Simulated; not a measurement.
# MgO: the effect of functional

The system is MgO.

```
Mg O
1.0
     2.87804    0.00000    0.00000
    -1.43902    2.49246    0.00000
     0.00000    0.00000    2.62498
Mg O
1 1
Direct
  0.00000 0.00000 0.00000
  0.33333 0.66667 0.50000
```

Measurements of this composition are mostly on another form, of space group No. 225.

The cell isn't the ideal one: volume scaled by 0.94.

Alike in all runs:

* Program: an electronic-structure code
* Task: single point
* Potentials or basis: all-electron LAPW, scalar-relativistic
* Cutoff: 309 eV (chosen from the basis error)
* Basis error allowed: 0.001 eV/atom
* k mesh: 10 × 10 × 10
* Occupations: fermi-dirac, width 0.05 eV
* Spin: no spin polarisation

Question: One run gave: gap on the mesh 3.40 eV; pressure 5.3 GPa. Which functional did it use?
A. r2SCAN
B. LDA
C. PBEsol

Answer: C.

```csv
functional,gap on the mesh (eV),pressure (GPa)
LDA,3.43,-0.7
PBEsol,3.40,5.3
r2SCAN,4.29,4.1
```

A k mesh can miss the band edges.

Wall-clock times with 2 atoms in the input: PBEsol single point, 8.1 s; LDA single point, 8.4 s; r2SCAN single point, 9.9 s. They ran on one thread of Intel Xeon Platinum 8488C (Sapphire Rapids). Each time covers all that its run computed. The hosts were shared with other jobs. The program was a development build.
